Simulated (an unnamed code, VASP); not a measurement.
# Co3O4 in two plane-wave programs

Aim: how closely do two programs agree when they are given the same cell, functional and k mesh? The cell is taken from a series of runs on this material, whose earlier steps may have relaxed, scaled, displaced or heated it; both programs get it as it stands.

Method: plane waves, with VASP 6.6.1 beside it; BLYP with D3(BJ), in the unnamed code.

In doubt: warnings of the run leave room for a lower electronic state, so energies may not be the lowest and differences between runs may mislead.

## Step 1: Starting point

The structure is cubic, space group Fd-3m (No. 227). Conventional cell: a = 8.084 Å, b = 8.084 Å, c = 8.084 Å, α = 90.00°, β = 90.00°, γ = 90.00°. Co has 4 O at 1.93 Å nearest. Co has 6 O at 1.92 Å nearest. Nearest to O lie 4 Co at 1.92 to 1.93 Å. Farther neighbours and most contacts between anions are not listed.

## Step 2: unnamed code: relaxation of cell and atoms, BLYP with D3(BJ)

The unnamed code runs on its default PAW (the set named soft_2) files.

The relaxed volume is the usual yardstick between codes: in a stiff, nearly cubic crystal its relative difference is about their pressure difference at one cell divided by the bulk modulus.

input.yaml reads:

```yaml
crystal:
  lattice:
    - [0.0, 4.04185, 4.04185]
    - [4.04185, 0.0, 4.04185]
    - [4.04185, 4.04185, 0.0]
  atoms:
    - { symbol: Co, position: [0.75, 0.75, 0.75], spin: 3.0 }
    - { symbol: Co, position: [0.5, 0.5, 0.5], spin: 3.0 }
    - { symbol: Co, position: [0.125, 0.125, 0.125], spin: 3.0 }
    - { symbol: Co, position: [0.625, 0.125, 0.125], spin: -3.0 }
    - { symbol: Co, position: [0.125, 0.125, 0.625], spin: -3.0 }
    - { symbol: Co, position: [0.125, 0.625, 0.125], spin: -3.0 }
    - { symbol: O, position: [0.8882, 0.8882, 0.8882] }
    - { symbol: O, position: [0.9146, 0.3618, 0.3618] }
    - { symbol: O, position: [0.8882, 0.8882, 0.3354] }
    - { symbol: O, position: [0.3618, 0.9146, 0.3618] }
    - { symbol: O, position: [0.3354, 0.8882, 0.8882] }
    - { symbol: O, position: [0.3618, 0.3618, 0.3618] }
    - { symbol: O, position: [0.8882, 0.3354, 0.8882] }
    - { symbol: O, position: [0.3618, 0.3618, 0.9146] }
kpoints:
  mp_grid: { grid: [6, 6, 6] }
hamiltonian:
  xc: blyp
  dispersion: d3bj
scf:
  occupations: { method: gaussian, width: 0.02 }
output:
  forces: true
  stress: true
  eigenvalues: true
  populations: true
magnetization:
  spin_polarized: true
relax:
  adjacent_minimum: "off"
  f_tol: 0.005
  max_steps: 60
  cell: { stress_tol: 0.03 }
```

Command:

```console
$ dft run input.yaml --threads 4 --pin off --max-ram 16384MiB --backend cpu --events-out ev --progress --plain --runs-dir out
```

Numbers of over 12 decimals in the logs are rounded to 6 here.

Log:

```text
Engine: dft, aarch64-unknown-linux-gnu
Pseudopotentials: kind: paw
Pseudopotential: Co, paw, valence charge 17, recommended cutoff 420 eV (normal), Co.paw
Pseudopotential: O, paw, valence charge 6, recommended cutoff 420 eV (normal), O.paw
Functional definition: BLYP
  parameter beta = 0.0042
  parameter a = 0.04918
  parameter b = 0.132
  parameter c = 0.2533
  parameter d = 0.349
  exchange = b88_x(beta = beta)
  correlation = lyp_c(a = a, b = b, c = c, d = d)
Crystal: 14 atoms, lattice volume = 132.060 Å³
Basis set: ecut = 420 eV, 2637 PW (Γ), exchange–correlation on 80×80×80 points (8 copies of the dense FFT grid, shifted against one another)
Bands: 101, of which v1, the nominal top of the filled ones, is band 75 counted from 1 (74 counted from 0)
Symmetry: 12 space group operations
Space group: R-3m (ITA 166), of the structure as read, at distance tolerance 5.1e-5 Å
Magnetic group: BNS 166.97 (UNI 1327), of the structure as read, at distance tolerance 5.1e-5 Å
k-points: 32 of 216
Non-local potential: Co, projectors of the file, l = 0: 3, l = 1: 2, l = 2: 3, l = 3: 1
Non-local potential: O, projectors of the file, l = 0: 2, l = 1: 2, l = 2: 1
PAW form: soft (Blöchl's): semilocal exchange-correlation on the pseudo side does not see the compensation charge
PAW frozen core: Co, regenerated for the run's functional, and the local potential with it (the file was generated under x = pbe(κ = 0.804, μ = 0.219515), c = pbe(β = 0.066725))
PAW frozen core: O, regenerated for the run's functional, and the local potential with it (the file was generated under x = pbe(κ = 0.804, μ = 0.219515), c = pbe(β = 0.066725))
PAW one-centre angular grid: Co, 590 points (default); XC on 64 Gauss nodes
PAW one-centre angular grid: O, 110 points (default); XC on 64 Gauss nodes
Initial density: superposition of atomic densities (chi_scale 0.1, normalization cell, long waves kept (reshape's long-wave potential 0.03 eV rms))
Starting moments: Σ|m| = 18 μB on 6 of 14 sites
Starting magnetic order: compensated ferrimagnet; no operation exchanges its spin sublattices
Initial wavefunctions: pseudopotential atomic-orbital guess
Functional: x = b88, c = lyp
SCF iter   1: F=—  HF=-35353.372409 eV  |F-HF|=—  |Δ(HF+E_count)|=         —  Δρ=7.49e-2 (↑6.50e-2 ↓7.49e-2)  dr2=1.58e1  dr2_m=8.55e-1  M=0.196 μB ∫|m|=15.016 μB  β_m=0.30  ethr=3.10e-3  ⟨swp⟩=5.2  Hψ=21226  notcnv=0  defer=223
Mixer restart at iter 1: flushing history
preconditioner: auto → Kerker (q_TF=auto, 2.787 Å⁻¹)  [metal: Δε(μ)=0.004 eV  Ē_g=12.911 eV  σ=0.020 eV  W_gap=0.10  n_scr=58 (ndim 8)  ℏωp=32.6 eV  f_vac=0.000  D(μ)=27.96/eV (n_scr^D=530)]
spin=Collinear: Kerker preconditioning applied to the charge; magnetization (m = ρ↑ − ρ↓) channel mixes plain (no charge-response kernel on spin).
SCF iter   2: F=—  HF=-35355.823410 eV  |F-HF|=—  |Δ(HF+E_count)|=    2.45e0  Δρ=4.31e-2 (↑4.19e-2 ↓4.31e-2)  dr2=5.02e0  dr2_m=8.21e-1  M=0.378 μB ∫|m|=14.755 μB  β_m=0.45  ethr=3.10e-3  ⟨swp⟩=2.3  Hψ=12805  notcnv=0  defer=1037
SCF iter   3: F=—  HF=-35358.449810 eV  |F-HF|=—  |Δ(HF+E_count)|=    2.63e0  Δρ=4.12e-2 (↑4.11e-2 ↓4.12e-2)  dr2=1.78e0  dr2_m=1.62e0  M=0.704 μB ∫|m|=13.446 μB  β_m=0.73  ethr=3.10e-3  ⟨swp⟩=2.0  Hψ=8859  notcnv=0  defer=1045
SCF iter   4: F=—  HF=-35359.750667 eV  |F-HF|=—  |Δ(HF+E_count)|=    1.30e0  Δρ=4.06e-2 (↑4.06e-2 ↓3.78e-2)  dr2=6.39e-1  dr2_m=1.73e0  M=1.318 μB ∫|m|=12.013 μB  β_m=0.53  ethr=1.19e-3  ⟨swp⟩=2.1  Hψ=8858  notcnv=0  defer=1058
SCF iter   5: F=—  HF=-35360.421865 eV  |F-HF|=—  |Δ(HF+E_count)|=   6.71e-1  Δρ=3.99e-2 (↑3.35e-2 ↓3.99e-2)  dr2=3.22e-1  dr2_m=1.46e0  M=1.981 μB ∫|m|=10.854 μB  β_m=0.53  ethr=4.26e-4  ⟨swp⟩=2.1  Hψ=9291  notcnv=0  defer=1063
SCF iter   6: F=—  HF=-35361.000043 eV  |F-HF|=—  |Δ(HF+E_count)|=   5.78e-1  Δρ=3.39e-2 (↑3.39e-2 ↓2.80e-2)  dr2=3.14e-1  dr2_m=1.06e0  M=3.308 μB ∫|m|=9.345 μB  β_m=0.27  ethr=2.15e-4  ⟨swp⟩=2.8  Hψ=12704  notcnv=0  defer=1043
SCF iter   7: F=—  HF=-35363.050933 eV  |F-HF|=—  |Δ(HF+E_count)|=         —  Δρ=7.98e-2 (↑7.96e-2 ↓7.98e-2)  dr2=3.75e-1  dr2_m=7.39e0  M=6.000 μB ∫|m|=6.288 μB  β_m=0.97  ethr=2.09e-4  ⟨swp⟩=2.1  Hψ=9780  notcnv=0  defer=1136
Mixer restart at iter 7: flushing history
SCF iter   8: F=—  HF=-35362.933072 eV  |F-HF|=—  |Δ(HF+E_count)|=   1.18e-1  Δρ=1.65e-2 (↑1.65e-2 ↓9.79e-3)  dr2=1.83e-1  dr2_m=1.68e-1  M=6.000 μB ∫|m|=6.064 μB  β_m=0.98  ethr=2.09e-4  ⟨swp⟩=2.9  Hψ=12396  notcnv=0  defer=1171
SCF iter   9: F=—  HF=-35362.972022 eV  |F-HF|=—  |Δ(HF+E_count)|=         —  Δρ=1.42e-2 (↑9.71e-3 ↓1.42e-2)  dr2=3.76e-1  dr2_m=9.47e-3  M=6.000 μB ∫|m|=6.048 μB  β_m=0.98  ethr=1.22e-4  ⟨swp⟩=3.0  Hψ=12638  notcnv=0  defer=1206
Mixer restart at iter 9: flushing history
[...]
SCF converged after 8 iterations
Magnetization: 6.0000 μB (78.0000 up, 72.0000 down)
Absolute magnetization: 6.0593 μB (∫|ρ↑−ρ↓|, with the PAW one-centre terms)
Spin contamination: 0.0888 ħ² per cell (⟨S²⟩ above its minimum at these occupations)
Per-site moments (μB) at R_I (Å): [(2.177722, 0.795827), (2.177722, 0.795827), (0.098930, 0.796571), (0.098932, 0.796569), (0.098932, 0.796569), (0.098932, 0.796569), (0.076701, 0.795828), (0.076701, 0.795827), (0.076701, 0.795827), (0.076701, 0.795827), (0.076701, 0.795827), (0.076701, 0.795828), (0.076701, 0.795827), (0.076701, 0.795827)]
Free energy (F): -35362.939363 eV
Harris-Foulkes:  -35362.939363 eV  (|F-HF|=1.46e-11)
Internal energy: -35362.939363 eV  (E = F + TS)
E sigma→0 (E₀):  -35362.939363 eV
Fermi energy:    12.789018 eV
--- Per-component energies (eV) ---
  E_band       = -1948.259718
  E_kinetic    = 4090.984449
  E_local      = -23233.186493  (includes V_loc(G=0)·N_el)
  E_nonlocal   = 3128.951718
  E_hartree    = 9603.535305
  E_xc         = -1517.626337
  E_vxc        = -1943.260358  (∫ρ·V_xc dr)
  E_paw        = -10434.554620  (= ΣΔE_a)
  E_vpaw       = -3198.839070  (= ΣTr[D̂ρ^β])
  E_aug_tail   = 0.019358  (compensation charges beyond the density's cutoff)
  E_ewald      = -16994.937236
  E_disp       = -6.190086  (pairwise vdW)
  E_core_change = 0.064577  (= ΣΔE_core)
  E_smearing   = -0.000000  (= −TS)
  E_closure    = -0.000000  (closes the sum)
  Σ components = -35362.939363   (vs F -35362.939363, Δ=0.00e0)
--- Forces (eV/Å), atoms counted from 1 ---
  atom   1  Co     0.00001035     0.00001035     0.00001035
  atom   2  Co    -0.00001035    -0.00001035    -0.00001035
  atom   3  Co    -0.00000000    -0.00000000     0.00000000
  atom   4  Co    -0.00000000    -0.00000000     0.00000000
  atom   5  Co     0.00000000     0.00000000     0.00000000
  atom   6  Co    -0.00000000    -0.00000000     0.00000000
  atom   7  O     -0.00006260    -0.00006260    -0.00006260
  atom   8  O      0.00000673    -0.00005394    -0.00005394
  atom   9  O      0.00005394     0.00005394    -0.00000673
  atom  10  O     -0.00005394     0.00000673    -0.00005394
  atom  11  O     -0.00000673     0.00005394     0.00005394
  atom  12  O      0.00006260     0.00006260     0.00006260
  atom  13  O      0.00005394    -0.00000673     0.00005394
  atom  14  O     -0.00005394    -0.00005394     0.00000673
  max |Σ_I F_I| component: 5.18e-18 eV/Å
--- Stress (GPa, compression-positive) ---
        0.005079      -0.000008      -0.000008
       -0.000008       0.005079      -0.000008
       -0.000008      -0.000008       0.005079
  P = ⅓ Tr σ = 0.0051 GPa (0.051 kbar)
--- Band table (eV; the first three rows and the last of 64) ---
  k-point 0 ↑: bands = [... 71 lower, 11.8206, 11.9250, 11.9250, 11.9250, 12.0179, 12.0179, 12.0179, 14.3337, ... 22 higher]
  k-point 1 ↑: bands = [... 71 lower, 11.8444, 11.9193, 11.9193, 11.9588, 12.0715, 12.0715, 12.1737, 14.2274, ... 22 higher]
  k-point 2 ↑: bands = [... 71 lower, 11.8685, 11.9747, 11.9747, 12.0243, 12.1456, 12.1456, 12.2780, 14.0064, ... 22 higher]
  k-point 31 ↓: bands = [... 71 lower, 12.4741, 13.4388, 13.4388, 13.5924, 13.5924, 13.7779, 13.7940, 14.1147, ... 22 higher]
--- Relaxed structure (5 steps of the walk, 5 accepted, 2 SCFs on fresh bases) ---
  F+E_penalty+E_count = -35362.93936266 eV   max|allowed force component| = 6.260e-5 eV/Å   (the final SCF, on the basis selected at the relaxed cell)
  cell:  # Å, volume = 133.1486 Å³
    - [-4.2793198328692684e-7, 4.052928, 4.052928]
    - [4.052928, -4.279319832885673e-7, 4.052928]
    - [4.052928, 4.052928, -4.279319832877473e-7]
  atoms:
    - { symbol: Co, position: [0.750000, 0.750000, 0.750000] }
    - { symbol: Co, position: [0.500000, 0.500000, 0.500000] }
    - { symbol: Co, position: [0.125000, 0.125000, 0.125000] }
    - { symbol: Co, position: [0.625000, 0.125000, 0.125000] }
    - { symbol: Co, position: [0.125000, 0.125000, 0.625000] }
    - { symbol: Co, position: [0.125000, 0.625000, 0.125000] }
    - { symbol: O, position: [0.887415, 0.887415, 0.887415] }
    - { symbol: O, position: [0.912246, 0.362585, 0.362585] }
    - { symbol: O, position: [0.887415, 0.887415, 0.337754] }
    - { symbol: O, position: [0.362585, 0.912246, 0.362585] }
    - { symbol: O, position: [0.337754, 0.887415, 0.887415] }
    - { symbol: O, position: [0.362585, 0.362585, 0.362585] }
    - { symbol: O, position: [0.887415, 0.337754, 0.887415] }
    - { symbol: O, position: [0.362585, 0.362585, 0.912246] }
--- Löwdin populations: 14 sites ---
  site symbol       q [e]    m [muB]
     0     Co     15.8573     2.3456
     1     Co     15.8573     2.3456
     2     Co     15.9344     0.0903
     3     Co     15.9344     0.0903
     4     Co     15.9344     0.0903
     5     Co     15.9344     0.0903
     6      O      6.7490     0.1099
     7      O      6.7490     0.1099
     8      O      6.7490     0.1099
     9      O      6.7490     0.1099
    10      O      6.7490     0.1099
    11      O      6.7490     0.1099
    12      O      6.7490     0.1099
    13      O      6.7490     0.1099
  spilling = 0.003704 (of n_electrons = 150.000000)
```

Elapsed: 3.3 min, on 4 threads of Arm Neoverse V1, shared host; peak memory 1.1 GiB.

The column dr2 measures how far the density is from self-consistency, as an energy; F and HF (Harris–Foulkes) agree once it is small.

(Continued in part 2 of 2.)

[Lines on the potential files, build, host, timing and source positions are cut from VASP's logs without a mark.]

[Logs are printed without paths, hosts, clocks, repeated set-up lines and the standing remarks that a program may print on its own settings, such as how far it seeks lower states.]

[Hosts, paths, dates, database ids (printed as entryN), source tags and the programs' standing remarks are cut or masked in the printed files.]

[VASP runs that did not converge can be left out without a line of their own.]
